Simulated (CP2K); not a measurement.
Runs of CP2K 2026.2 on LaTe. The structure is cubic, space group Fm-3m (No. 225). The conventional cell has a = 6.436 Å, b = 6.436 Å, c = 6.436 Å, α = 90.00°, β = 90.00°, γ = 90.00°. La (site symmetry m-3m) has 6 Te at 3.22 Å as nearest neighbours. Around Te (site symmetry m-3m) lie 6 La at 3.22 Å. 

```csv
task,level,potentials or basis,smearing,EPS_DEFAULT,NGRIDS,points a segment of the path (NPOINTS),bands added on the path,CUTOFF of the grids,gap on the mesh (eV),pressure (GPa),V0 of scaled cells (Å³/atom),B0 (GPa)
band structure,LDA,"GTH_POTENTIALS La GTH-PADE-q11, Te GTH-PADE-q6; TZVP-MOLOPT-SR-GTH, TZVP-MOLOPT-PBE-GTH basis",fermi-dirac 0.05 eV,1.0E-10,5,8,4,450 Ry,none,-2.1,-,-
band structure,r2SCAN,"POTENTIAL_UZH La GTH-SCAN-q11, Te GTH-SCAN-q6; TZVP-MOLOPT-SR-GTH, TZVP-MOLOPT-SCAN-GTH basis",fermi-dirac 0.0259 eV,1.0E-9,4,8,4,675 Ry,none,1.6,-,-
band structure,SCAN,"POTENTIAL_UZH La GTH-SCAN-q11, Te GTH-SCAN-q6; TZVP-MOLOPT-SR-GTH, TZVP-MOLOPT-SCAN-GTH basis",fermi-dirac 0.01 eV,1.0E-10,4,6,6,675 Ry,none,(a),-,-
band structure,r2SCAN,"POTENTIAL_UZH La GTH-SCAN-q11, Te GTH-SCAN-q6; TZVP-MOLOPT-SR-GTH, TZVP-MOLOPT-SCAN-GTH basis",fermi-dirac 0.05 eV,1.0E-10,4,6,2,675 Ry,none,1.7,-,-
band structure,TASK,"POTENTIAL_UZH La GTH-SCAN-q11, Te GTH-SCAN-q6; TZVP-MOLOPT-SR-GTH, TZVP-MOLOPT-SCAN-GTH basis",fermi-dirac 0.1 eV,1.0E-9,4,10,4,675 Ry,none,6.4,-,-
equation of state,r2SCAN,"POTENTIAL_UZH La GTH-SCAN-q11, Te GTH-SCAN-q6; TZVP-MOLOPT-SR-GTH, TZVP-MOLOPT-SCAN-GTH basis",fermi-dirac 0.0259 eV,1.0E-9,5,-,-,675 Ry,-,-,(b),59
equation of state,LDA,"GTH_POTENTIALS La GTH-PADE-q11, Te GTH-PADE-q6; TZVP-MOLOPT-SR-GTH, TZVP-MOLOPT-PBE-GTH basis",fermi-dirac 0.05 eV,1.0E-9,4,-,-,450 Ry,-,-,32.19,66
band structure,LDA,"GTH_POTENTIALS La GTH-PADE-q11, Te GTH-PADE-q6; TZVP-MOLOPT-SR-GTH, TZVP-MOLOPT-PBE-GTH basis",fermi-dirac 0.1 eV,1.0E-10,5,8,4,450 Ry,none,-2.1,-,-
```

Alike in all rows: no spin polarisation; cell as given; k mesh 7 × 7 × 7.

**Question.** Estimate the missing entries.

**Answer.** (a) 1.5; (b) 34.22.

Caveats: the basis of atomic orbitals isn't converged, which shifts pressures, moduli and gaps; the potentials were made for another functional, which shifts forces and pressure (some runs).

A k mesh can miss the band edges, and the runs leave out spin-orbit coupling on La, Te.

A gap of «none» marks a metal or a gap under the smearing width.

Not every run made on this cell is shown here.

Wall-clock times with 2 atoms in the input: LDA band structure (2 runs), 41 to 56 s each; TASK band structure, 2.8 min; r2SCAN band structure (2 runs), 2.7 to 4 min each; SCAN band structure, 4.5 min; LDA equation of state, 6 min; r2SCAN equation of state, 16 min. They ran on one thread of various AMD EPYC and Arm Neoverse processors. Each time covers all that its run computed. The hosts were shared with other jobs.
